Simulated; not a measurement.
# ZrRu (Pm-3m), two-dimensional strain map

Theory: DFT LDA, scalar-relativistic, plane waves, PAW. Cutoff 420 eV, Γ-centred 14×14×14 k-points, Gaussian smearing of 0.15 eV. No spin polarisation. Energies are free energies at this smearing, counted from the undisturbed cell; pressure is positive in compression.

The undisturbed cell (as given, not relaxed at this level; it stands at -7.5 GPa, and it needn't be the usual structure):

```xyz
2
Lattice="3.2500 0.0000 0.0000 0.0000 3.2500 0.0000 0.0000 0.0000 3.2500" Properties=species:S:1:pos:R:3 pbc="T T T"
Zr    1.6250    1.6250    1.6250
Ru    0.0000    0.0000    0.0000
```

The cell is strained by p along both x and y and by q along z, fractional coordinates fixed. Points are written (p, q).

Energy above the undisturbed cell in meV/atom (a dash: not computed):

```
 p \ q  -0.050  0.000  0.050
-0.050   140.1   51.7   55.9
 0.000     8.8    0.0   79.1
 0.050   138.7  184.4      –
```

Pressure in GPa:

```csv
p \ q,-0.050,0.000,0.050
-0.050,30.7,15.4,3.6
0.000,2.9,-7.5,-15.1
0.050,-14.3,-21.4,–
```

Run times: 8 of the runs behind this (LDA single point; inputs of 2 atoms) took 2 to 5.1 s of wall time each (median 4.5 s), on one thread (processor not recorded). The program was a development build.
